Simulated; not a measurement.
# GeSe2: the cost of one run

Computed with an electronic-structure code (DFT PBE, scalar-relativistic, plane waves, PAW, unless a step's input says otherwise).

## (1) Starting point

It takes space group I-42d (No. 122, tetragonal). The conventional cell has a = 5.937 Å, b = 5.937 Å, c = 9.571 Å, α = 90.00°, β = 90.00°, γ = 90.00°. Ge (site symmetry -4) has 4 Se at 2.37 Å in its first shell of neighbours. Se (site symmetry 2) is surrounded by 2 Ge at 2.37 Å.

Coordinates:

```
Ge Se
1.0
    -2.96832    2.96832    4.78565
     2.96832   -2.96832    4.78565
     2.96832    2.96832   -4.78565
Ge Se
2 4
Cartesian
  0.0000 2.9683 2.3928
  0.0000 0.0000 0.0000
  1.4842 1.5557 3.5892
  1.5557 -1.4842 5.9821
  1.4127 4.4525 1.1964
  1.4842 1.4127 -1.1964
```

The start is a polymorph listed in a database, not an invented cell.

## (2) A first look at the guess

The input, input.yaml:

```yaml
crystal:
  lattice:
    - [-2.96831512, 2.96831512, 4.78565407]
    - [2.96831512, -2.96831512, 4.78565407]
    - [2.96831512, 2.96831512, -4.78565407]
  atoms:
    - { symbol: Ge, position: [0.75, 0.25, 0.5] }
    - { symbol: Ge, position: [0.0, 0.0, 0.0] }
    - { symbol: Se, position: [0.63704324, 0.625, 0.51204324] }
    - { symbol: Se, position: [0.375, 0.88704324, 0.01204324] }
    - { symbol: Se, position: [0.875, 0.36295676, 0.98795676] }
    - { symbol: Se, position: [0.11295676, 0.125, 0.48795676] }
basis:
  ecutwfc: 420
kpoints:
  mp_grid: { grid: [4, 4, 4] }
hamiltonian:
  xc: pbe
scf:
  occupations: { method: gaussian, width: 0.1 }
  lower_state_search: "off"
output:
  forces: true
  stress: true
  eigenvalues: true
```

Command:

```bash
$ dft run input.yaml --threads 1 --pin off --max-ram 2560MiB --backend cpu --events-out ev --progress --plain --runs-dir out
```

Q: Estimate wall time and peak memory on 1 thread of Intel Xeon 6975P-C (Granite Rapids), shared host.

About 4.2 s, with a peak of 0.47 GiB.
